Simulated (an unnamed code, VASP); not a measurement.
# One calculation of SrTe, two programs

Contents of INCAR:

```
ALGO = Fast
EDIFF = 1E-6
ENCUT = 520
GGA = PE
ISIF = 2
ISMEAR = 0
LASPH = T
LCHARG = F
LREAL = F
LWAVE = F
NBANDS = 15
NELM = 100
PREC = Accurate
SIGMA = 0.05
```

Contents of KPOINTS:

```
k-points
0
Gamma
  10 10 10
```

Contents of POSCAR:

```
SrTe
1.0
    4.3261081058      1.0815270265      1.0815270265
    1.0815270265      4.3261081058      1.0815270265
    1.0815270265      1.0815270265      4.3261081058
Sr Te
1 1
Direct
    0.0000000000      0.0000000000      0.0000000000
    0.5000000000      0.5000000000      0.5000000000
```

Input for the unnamed code:

```yaml
crystal:
  lattice:
    - [4.3261081058, 1.0815270265, 1.0815270265]
    - [1.0815270265, 4.3261081058, 1.0815270265]
    - [1.0815270265, 1.0815270265, 4.3261081058]
  atoms:
    - { symbol: Sr, position: [0.0, 0.0, 0.0] }
    - { symbol: Te, position: [0.5, 0.5, 0.5] }
basis:
  ecutwfc: 420
kpoints:
  mp_grid: { grid: [10, 10, 10] }
hamiltonian:
  xc: pbe
scf:
  occupations: { method: gaussian, width: 0.05 }
output:
  forces: true
  stress: true
  eigenvalues: true
```

Alike in both runs: task single point; functional PBE; k mesh 10 × 10 × 10; occupations gaussian, width 0.05 eV; no spin polarisation.

```csv
,VASP,unnamed code
version,VASP 6.6.1,unnamed code
potentials or method,"VASP PAW PBE potentials, release 64 (Sr_sv, Te)","scalar-relativistic, plane waves, PAW"
plane-wave cutoff (eV),520,420
valence electrons in the cell,16,26
```

|  | VASP | unnamed code | unnamed code less VASP |
| --- | --- | --- | --- |
| gap on the k mesh at the Fermi level (eV) | 1.47 | 1.50 | +0.030 |
| least direct gap on the mesh (eV) | 2.27 | 2.29 | +0.021 |
| pressure (GPa) | 4.3 | 4.2 | -0.13 |

The two sets of potentials don't hold the same shells in valence.

Caveats: spin-orbit coupling is left out, which moves the levels of the heavy elements. PBE gaps usually lie below the measured ones, often by a third to a half. A k mesh can miss the band edges.
